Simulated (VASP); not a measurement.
Write the native input for VASP 6.6.1 that does the following.

```
Task                               : optical spectrum
Functional                         : r2SCAN-EpsX
Dispersion                         : rVV10
Potentials or basis                : VASP PAW PBE potentials, release 64 (Te, Mg_pv)
Cutoff                             : 520 eV
k mesh                             : 4 × 4 × 4
Occupations                        : gaussian, width 0.05 eV
Spin                               : no spin polarisation
Grid for exact exchange (PRECFOCK) : Fast
Exchange at q = 0                  : truncated
Share of exact exchange            : 0.0934
Further INCAR settings             : ALGO = Normal; EDIFF = 1e-06; NBANDS = 39
```

The system is MgTe.

```xyz
2
Lattice="0.0000 3.2019 3.2019 3.2019 0.0000 3.2019 3.2019 3.2019 0.0000" Properties=species:S:1:pos:R:3 pbc="T T T"
Te    3.2019    3.2019    3.2019
Mg    0.0000    0.0000    0.0000
```

The cell comes from a database or a generator and needn't be the stable form of this composition.

The cell isn't the ideal one: volume scaled by 1.25.

One way to write it, as run:

POSCAR

```
MgTe
1.0
    0.0000000000      3.2019156872      3.2019156872
    3.2019156872      0.0000000000      3.2019156872
    3.2019156872      3.2019156872      0.0000000000
Te Mg
1 1
Direct
    0.5000000000      0.5000000000      0.5000000000
    0.0000000000      0.0000000000      0.0000000000
```

INCAR.step1

```
PREC = Accurate
ENCUT = 520
EDIFF = 1E-8
ISMEAR = 0
SIGMA = 0.05
LREAL = F
LASPH = T
NELM = 60
ALGO = Normal
ISIF = 2
LWAVE = F
LCHARG = F
GGA = PE
LEPSILON = T
```

KPOINTS.step1

```
Automatic mesh
0
G
  8 8 8
  0 0 0
```

INCAR.step2

```
PREC = Accurate
ENCUT = 520
EDIFF = 1E-5
ISMEAR = 0
SIGMA = 0.05
LREAL = F
LASPH = T
NELM = 60
ALGO = Normal
ISIF = 2
LWAVE = T
LCHARG = F
NBANDS = 39
GGA = PE
```

KPOINTS.step2

```
Automatic mesh
0
Gamma
  4 4 4
```

INCAR.step3

```
PREC = Accurate
ENCUT = 520
EDIFF = 1E-6
ISMEAR = 0
SIGMA = 0.05
LREAL = F
LASPH = T
NELM = 60
ALGO = Normal
ISIF = 2
LWAVE = F
LCHARG = F
METAGGA = R2SCAN
LHFCALC = T
AEXX = 0.0934
LMIXTAU = T
PRECFOCK = Fast
HFRCUT = -1
LUSE_VDW = T
IVDW_NL = 2
BPARAM = 11.95
CPARAM = 0.0093
LOPTICS = T
NBANDS = 39
NEDOS = 1000
CSHIFT = 0.1
ISTART = 1
```

KPOINTS.step3

```
Automatic mesh
0
Gamma
  4 4 4
```

Potentials or basis: VASP PAW PBE potentials, release 64 (Te, Mg_pv).

The run is started by

```bash
$ cat potpaw_PBE.64/Te/POTCAR potpaw_PBE.64/Mg_pv/POTCAR > POTCAR
$ cp INCAR.step1 INCAR
$ cp KPOINTS.step1 KPOINTS
$ mpirun -np 1 vasp_std > vasp.out
$ cp INCAR.step2 INCAR
$ cp KPOINTS.step2 KPOINTS
$ mpirun -np 1 vasp_std > vasp.out
$ cp INCAR.step3 INCAR
$ cp KPOINTS.step3 KPOINTS
$ mpirun -np 1 vasp_std > vasp.out
```

It gave:

- Pressure: -7.4 GPa
- Band gap on the k mesh: 1.20 eV, indirect (least direct gap 2.11 eV)

Caveat: the k mesh is coarse (spacing up to 0.42 Å⁻¹), so the values aren't converged, least of all with exact exchange; spectra need much finer meshes, so this one isn't converged; independent-particle spectra lack excitons; the PAW data sets were made with another functional, which shifts forces and pressure a little; spin-orbit coupling is left out, which moves the levels of the heavy elements.

Wall time 23 min on 1 thread of Intel(R) Xeon(R) Platinum 8375C CPU @ 2.90GHz (Ice Lake), with other jobs on the host, peak memory 0.41 GiB.
